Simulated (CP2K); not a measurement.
Runs of CP2K 2026.2 on C. The structure is cubic, space group Fd-3m (No. 227). Conventional cell: a = 3.567 Å, b = 3.567 Å, c = 3.567 Å, α = 90.00°, β = 90.00°, γ = 90.00°. C (site symmetry -43m) is surrounded by 4 C at 1.54 Å. This isn't the form of C at room conditions, which is graphite.

| task | level | potentials or basis | cell | smearing | k points reduced by the point group | NGRIDS | potentials | points a segment of the path (NPOINTS) | bands added on the path | gap on the mesh (eV) | pressure (GPa) | relaxed volume (Å³/atom) |
| --- | --- | --- | --- | --- | --- | --- | --- | --- | --- | --- | --- | --- |
| band structure | LDA | GTH_POTENTIALS C GTH-PADE-q4; TZVP-MOLOPT-PBE-GTH basis | as given | fermi-dirac 0.05 eV | yes | 4 | C GTH-PADE-q4 of GTH_POTENTIALS | 8 | 6 | 4.53 | -11.1 | - |
| single point | LDA | GTH_POTENTIALS C GTH-PADE-q4; TZVP-MOLOPT-PBE-GTH basis | as given | gaussian 0.1 eV | yes | 5 | C GTH-PADE-q4 of GTH_POTENTIALS | - | - | 4.53 | -11.1 | - |
| relaxation of cell and atoms | revPBE+D4 | POTENTIAL_UZH C GTH-PBE-q4; TZVP-MOLOPT-PBE-GTH basis | relaxed | fermi-dirac 0.05 eV | - | 5 | C GTH-PBE-q4 of POTENTIAL_UZH | - | - | 4.61 | 0.0 | (a) |
| relaxation of cell and atoms | revPBE+D3(BJ) | POTENTIAL_UZH C GTH-PBE-q4; TZVP-MOLOPT-PBE-GTH basis | relaxed | fermi-dirac 0.05 eV | - | 5 | C GTH-PBE-q4 of POTENTIAL_UZH | - | - | 4.61 | 0.0 | 5.59 |

Alike in all rows: no spin polarisation; k mesh 13 × 13 × 13.

Problem. Estimate the missing entries.

Solution. (a) 5.57.

Caveats: the basis of atomic orbitals isn't converged, which shifts pressures, moduli and gaps; an odd mesh through Γ misses points on the zone boundary, where band edges often lie (some runs); the potentials were made for another functional, which shifts forces and pressure (some runs); the run breaks the cell's symmetry a little (some runs).

Runs at the PBE level aren't shown here.

Wall times with 2 atoms in the input: LDA single point, 48 s; LDA band structure, 54 s; revPBE+D3(BJ) cell relaxation, 4.6 min; revPBE+D4 cell relaxation, 4.8 min. They ran on one thread of Arm Neoverse V2. Launch command of the longest: `OMP_NUM_THREADS=1 cp2k.psmp -i c_vcrelax.inp -o c_vcrelax.out`. This isn't a like-for-like benchmark. The hosts were shared with other jobs.
